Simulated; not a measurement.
Density of states of SnSb (Fm-3m, a = 6.190 Å, b = 6.190 Å, c = 6.190 Å, α = 90.00°, β = 90.00°, γ = 90.00°), in states per eV and primitive cell, averaged over bins of 0.5 eV. The calculation used an electronic-structure code, DFT PBE, scalar-relativistic, plane waves, PAW.

Plane waves to 420 eV, a k mesh through Γ of 12×12×12 on the computed 2-atom cell and Gaussian smearing (0.10 eV); no spin polarisation.

The cell is relaxed at this level. The states (both spins) are summed by tetrahedra on a 18×18×18 mesh at the self-consistent density. Energies are bin centres; the table starts no lower than −8 eV and ends at 6 eV, or lower where the solved bands end.

It is a metal at this level.

```tsv
E − E_F (eV)	total	Sb 5p	Sn 5p	Sn 5s	Sb 5s
-7.60	0.39	0.14	0.01	0.23	0.01
-7.10	1.14	0.31	0.04	0.71	0.08
-6.60	0.87	0.20	0.04	0.50	0.13
-6.10	0.64	0.13	0.04	0.33	0.14
-5.60	0.45	0.09	0.02	0.22	0.12
-5.10	0.23	0.05	0.01	0.10	0.07
-4.60	0.40	0.16	0.13	0.07	0.04
-4.10	0.61	0.28	0.24	0.05	0.03
-3.60	0.77	0.38	0.32	0.05	0.03
-3.10	1.00	0.51	0.41	0.04	0.03
-2.60	1.37	0.73	0.55	0.04	0.03
-2.10	1.36	0.74	0.52	0.05	0.04
-1.60	1.34	0.73	0.49	0.06	0.04
-1.10	1.32	0.74	0.45	0.08	0.04
-0.60	1.29	0.75	0.39	0.09	0.04
-0.10	1.04	0.59	0.29	0.10	0.04
0.40	1.13	0.59	0.31	0.17	0.04
0.90	0.63	0.31	0.17	0.10	0.03
1.40	0.67	0.10	0.48	0.02	0.05
1.90	1.22	0.23	0.79	0.04	0.11
2.40	1.04	0.29	0.57	0.05	0.08
2.90	1.11	0.32	0.50	0.05	0.06
3.40	1.38	0.35	0.50	0.05	0.05
3.90	1.26	0.35	0.46	0.04	0.04
4.40	1.68	0.45	0.59	0.04	0.03
4.90	1.53	0.39	0.51	0.03	0.02
```

The columns after the total are the Löwdin projections on the occupied valence shells of the potentials. The rest of the total lies in shells that are empty in the free atom, which aren't projected, and between the atoms.

Spin-orbit coupling is left out, which matters for the bands of heavy elements.

Cost: 1 run of about 0.34 core-minutes, on Intel Xeon Platinum 8375C (Ice Lake) (shared hosts).